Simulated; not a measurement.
Input file of a DFT run on GdSF with the program:

```yaml
crystal:
  lattice:
    - [3.8424233493, 0.0, 0.0]
    - [0.0, 3.8424233493, 0.0]
    - [0.0, 0.0, 6.8756672769]
  atoms:
    - { symbol: Gd, position: [0.5, 0.0, 0.2295], spin: 7.0 }
    - { symbol: Gd, position: [0.0, 0.5, 0.7705], spin: 7.0 }
    - { symbol: S, position: [0.5, 0.0, 0.645] }
    - { symbol: S, position: [0.0, 0.5, 0.355] }
    - { symbol: F, position: [0.0, 0.0, 0.0] }
    - { symbol: F, position: [0.5, 0.5, 0.0] }
basis:
  ecutwfc: 420
  ecutrho_ratio: 4
kpoints:
  mp_grid: { grid: [6, 6, 4] }
hamiltonian:
  xc: pbe
  hubbard: { sites: [{ species: Gd, l: f, u_eff: 6.0 }] }
scf:
  occupations: { method: gaussian, width: 0.05 }
  lower_state_search: "off"
output:
  forces: true
  stress: true
  eigenvalues: true
  populations: true
  hubbard: { sites: [{ species: Gd, l: f }] }
magnetization:
  spin_polarized: true
checkpoint:
  read: start.run
```

Launched as:
```sh
dft run input.yaml --threads 4 --pin off --max-ram 8192MiB --backend cpu --events-out ev --progress --plain --runs-dir out
```

The folder start.run holds the converged state of an earlier run on the same cell; the run starts from that state's density and uses only the symmetry operations that the state has.

The chain of runs began from a cell as deposited in COD, expanded in volume.

Problem. What will the run give?

Solution. Pressure 1.5 GPa, gap on the mesh 1.03 eV, site spin moments Gd 6.93; S -0.05 μB, largest force component 0.112 eV/Å (PBE+U, scalar-relativistic).

Output, machine lines left out:

```
Gd: projections on atomic orbitals take those of the free atom [Kr 4d10] 4f7 5s2 5p6 5d1 6s2, of charge +0.00 (hamiltonian.pseudopotentials.projection_atoms); the dataset's partial waves leave at most 2.5e-4 of an orbital's norm unspanned inside its sphere
S: projections on atomic orbitals take those of the free atom [Ne] 3s2 3p4, of charge +0.00 (hamiltonian.pseudopotentials.projection_atoms); the dataset's partial waves leave at most 1.6e-7 of an orbital's norm unspanned inside its sphere
F: projections on atomic orbitals take those of the free atom [He] 2s2 2p5, of charge +0.00 (hamiltonian.pseudopotentials.projection_atoms); the dataset's partial waves leave at most 1.6e-8 of an orbital's norm unspanned inside its sphere
Pseudopotentials: kind: paw
Pseudopotential: Gd, paw, valence charge 18, recommended cutoff 420 eV (normal), Gd.paw
Pseudopotential: S, paw, valence charge 6, recommended cutoff 420 eV (normal), S.paw
Pseudopotential: F, paw, valence charge 7, recommended cutoff 420 eV (normal), F.paw
Crystal: 6 atoms, lattice volume = 101.514 Å³
Basis set: ecut = 420 eV, 1967 PW (Γ), exchange–correlation on 54×54×96 points (8 copies of the dense FFT grid, shifted against one another)
Bands: 46, of which v1, the nominal top of the filled ones, is band 31 counted from 1 (30 counted from 0)
Symmetry: 16 space group operations
Space group: P4/nmm (ITA 129), of the structure as read, at distance tolerance 4.7e-5 Å
Magnetic group: BNS 129.411 (UNI 1071), of the structure as read, at distance tolerance 4.7e-5 Å
k-points: 30 of 144
Initial density: read from a saved state, or passed on in memory by an earlier SCF of this step, an earlier step, the calling program or the single point that the run made first
Starting moments: Σ|m| = 14 μB on 2 of 6 sites; this step starts from the density that it was given
Initial wavefunctions: pseudopotential atomic-orbital guess
Functional: x = pbe(κ = 0.804, μ = 0.21951), c = pbe(β = 0.06672)
iter 1 solved again at ethr=1.53e-7 eV; its pass at ethr=3.10e-3 eV (dr2=9.48e-5 eV) is discarded
```

SCF trace (energy estimate counted from the last row):
```
iteration   ΔE (eV)  density residual (eV)  M (μB)
        1  -2.4e-05                1.06e-4  14.000
        2  -8.0e-06                3.93e-5  14.000
        3     0.000                1.45e-6  14.000
        4     0.000                2.53e-7  14.000
        5     0.000                1.00e-8  14.000
```

```
SCF 1 converged in 5 iterations: F = -22097.251584 eV  dr2 = 1.00e-8
SCF converged after 5 iterations
Magnetization: 14.0000 μB (38.0000 up, 24.0000 down)
Absolute magnetization: 14.2866 μB (∫|ρ↑−ρ↓|, with the PAW one-centre terms)
Per-site moments (μB) at R_I (Å): [(6.92561, 1.02554), (6.92561, 1.02554), (-0.05427, 1.17593), (-0.05427, 1.17593), (-0.00765, 1.02554), (-0.00765, 1.02554)]
Free energy (F): -22097.251584 eV
E sigma→0 (E₀):  -22097.251584 eV
Fermi energy:    11.542437 eV
--- Per-component energies (eV) ---
  E_band       = -69.510967
  E_kinetic    = 1437.347380
  E_local      = -5594.800203  (includes V_loc(G=0)·N_el)
  E_nonlocal   = 775.441288
  E_hartree    = 2295.988320
  E_xc         = -825.971893
  E_vxc        = -892.573119  (∫ρ·V_xc dr)
  E_hubbard    = 0.232795  (on-site DFT+U / exact-exchange correction)
  E_vhub       = -41.734375  (the Hubbard potential's part of the band-sum identity)
  E_paw        = -14497.342936  (= ΣΔE_a)
  E_vpaw       = -345.174850  (= ΣTr[D̂ρ^β])
  E_aug_tail   = 0.004109  (compensation charges beyond the density's cutoff)
  E_ewald      = -5688.150444
  E_smearing   =  0.000000  (= −TS)
--- Forces (eV/Å), atoms counted from 1 ---
  atom   1  Gd     0.00000000     0.00000000     0.11229585
  atom   2  Gd     0.00000000     0.00000000    -0.11229585
  atom   3  S      0.00000000     0.00000000    -0.02328074
  atom   4  S      0.00000000     0.00000000     0.02328074
  atom   5  F      0.00000000     0.00000000     0.00000000
  atom   6  F      0.00000000     0.00000000     0.00000000
--- Stress (GPa, compression-positive) ---
        1.380883       0.000000       0.000000
        0.000000       1.380883       0.000000
        0.000000       0.000000       1.865985
  P = ⅓ Tr σ = 1.5426 GPa (15.426 kbar)
--- Band table (eV; the first three rows and the last of 60) ---
  k-point 0 ↑: bands = ["-33.6714", "-33.6603", "-13.4658", "-12.4412", "-10.9586", "-10.9533", "-10.9533", "-10.9039", "-10.9039", "-10.4659", "-0.9246", "-0.1232", "3.5287", "3.5288", "3.5779", "3.5779", "3.6036", "3.6036", "3.6535", "3.6535", "3.6766", "3.6841", "3.6929", "3.6970", "3.7034", "3.7034", "5.0013", "5.0013", "5.4311", "5.4954", "6.6192", "6.6192", "8.0869", "9.3832", "9.3832", "10.6993", "11.0287", "11.0287", "12.0545", "13.8354", "14.4572", "14.6641", "14.9770", "15.2171", "16.1869", "16.1869"]
  k-point 1 ↑: bands = ["-33.6707", "-33.6610", "-13.4633", "-12.4411", "-10.9958", "-10.9493", "-10.9493", "-10.9080", "-10.9080", "-10.4279", "-0.9786", "-0.0575", "3.5253", "3.5495", "3.5806", "3.5806", "3.6063", "3.6063", "3.6528", "3.6528", "3.6789", "3.6947", "3.6970", "3.6970", "3.6978", "3.7059", "5.0074", "5.0074", "5.2940", "5.4873", "6.6048", "6.6048", "8.2643", "9.4229", "9.4229", "10.3045", "11.0019", "11.0019", "12.2553", "13.5508", "14.5262", "14.8002", "14.8938", "15.8519", "16.2471", "16.2471"]
  k-point 2 ↑: bands = ["-33.6698", "-33.6619", "-13.4607", "-12.4411", "-11.0288", "-10.9443", "-10.9443", "-10.9130", "-10.9130", "-10.3943", "-1.0264", "0.0022", "3.5222", "3.5673", "3.5836", "3.5836", "3.6087", "3.6087", "3.6531", "3.6531", "3.6822", "3.6897", "3.6897", "3.6914", "3.7025", "3.7366", "5.0136", "5.0136", "5.1557", "5.4792", "6.5908", "6.5908", "8.5002", "9.4641", "9.4641", "9.8855", "10.9731", "10.9731", "12.6133", "13.1137", "14.6848", "14.7212", "14.9566", "16.3482", "16.3482", "16.3601"]
  k-point 29 ↓: bands = ["-30.5523", "-30.5523", "-12.9734", "-12.9734", "-8.9347", "-8.9347", "-8.7850", "-8.7850", "-8.5232", "-8.5232", "-0.1627", "-0.1627", "4.5626", "4.5626", "5.6645", "5.6645", "6.7319", "6.7319", "7.7012", "7.7012", "9.5630", "9.5630", "9.9594", "9.9594", "14.8339", "14.8339", "14.9026", "14.9026", "14.9101", "14.9101", "14.9501", "14.9501", "14.9864", "14.9864", "14.9981", "14.9981", "15.0289", "15.0289", "16.4161", "16.4161", "17.2637", "17.2637", "17.4784", "17.4784", "17.9807", "17.9807"]
--- Löwdin populations: 6 sites ---
  site symbol       q [e]    m [muB]
     0     Gd     17.1289     7.0674
     1     Gd     17.1289     7.0674
     2      S      6.3751    -0.0658
     3      S      6.3751    -0.0658
     4      F      7.4321    -0.0064
     5      F      7.4321    -0.0064
--- Occupation matrices: 2 shells (run DFT+U table (all-electron-ortho-atomic); ε = 2.57e-3) ---
  Gd0 f_4F up     Tr n = 6.9972  λ = 1.000 1.000 1.000 1.000 1.000 1.000 1.000
  Gd0 f_4F dn     Tr n = 0.0362  λ = 0.002 0.002 0.005 0.005 0.007 0.007 0.007
  Gd1 f_4F up     Tr n = 6.9972  λ = 1.000 1.000 1.000 1.000 1.000 1.000 1.000
  Gd1 f_4F dn     Tr n = 0.0362  λ = 0.002 0.002 0.005 0.005 0.007 0.007 0.007
```

Run time: 5.8 s on 4 threads of Arm Neoverse V1, on a shared host, peak memory 0.66 GiB.

Absolute energies hang on the potentials; compare differences alone.

No spin–orbit coupling, a notable omission for heavy elements. The run wasn't fully tested for a lower electronic state. Site moments are of spin, integrated over atomic spheres.
